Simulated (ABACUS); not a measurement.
**TiNi under changes of volume**

One of the cells (13.340 Å³/atom); the others are scaled copies at fixed shape and fractional positions:

```xyz
2
Lattice="2.9881 0.0000 0.0000 0.0000 2.9881 0.0000 0.0000 0.0000 2.9881" Properties=species:S:1:pos:R:3 pbc="T T T"
Ni    0.0000    0.0000    0.0000
Ti    1.4940    1.4940    1.4940
```

The cell comes from a database or a generator and needn't be the stable form of this composition.

```yaml
Program: ABACUS 3.10.1
Functional: PBEsol
Potentials_or_basis: PseudoDojo NC SR 0.4.1 PBEsol standard
Cutoff: 1333 eV
Density_cutoff: 5333 eV
Basis: plane waves
k_mesh: 9 × 9 × 9
Occupations: fermi-dirac, width 0.05 eV
Spin: collinear spin, ferromagnetic start
Starting_moments: "[1.0, 1.0] μB"
```

```csv
volume (Å³/atom),energy over the lowest point (meV/atom),pressure (GPa)
12.539,?,?
12.806,3.56,4.2
13.073,0.00,0.3
13.340,2.46,-3.1
13.606,10.34,-6.2
13.873,23.08,-8.9
14.140,40.20,-11.4
```

What does the run at 12.539 Å³/atom give?

Energy over the lowest point 13.83 meV/atom; pressure 8.4 GPa.

Worked out: A Birch-Murnaghan fit of order 3 (a polynomial in V^(-2/3)) to the other rows has its minimum at 13.09 Å³/atom with B0 = V·E''(V) = 176 GPa and B' = 4.3. It gives 13.87 meV/atom at 12.539 Å³/atom, against the run's 13.83, and -dE/dV = 8.4 GPa, against 8.4.

Energies are extrapolated to zero smearing.

Timing: 7 timed runs behind this (PBEsol equation of state; inputs of 2 atoms) needed 20 to 28 s of wall time each (median 21 s), on 4 MPI ranks of Intel Xeon 6975P-C (Granite Rapids). Launch command: `OMP_NUM_THREADS=1 mpirun -np 4 abacus > log`. The hosts were shared, so the times are rough.
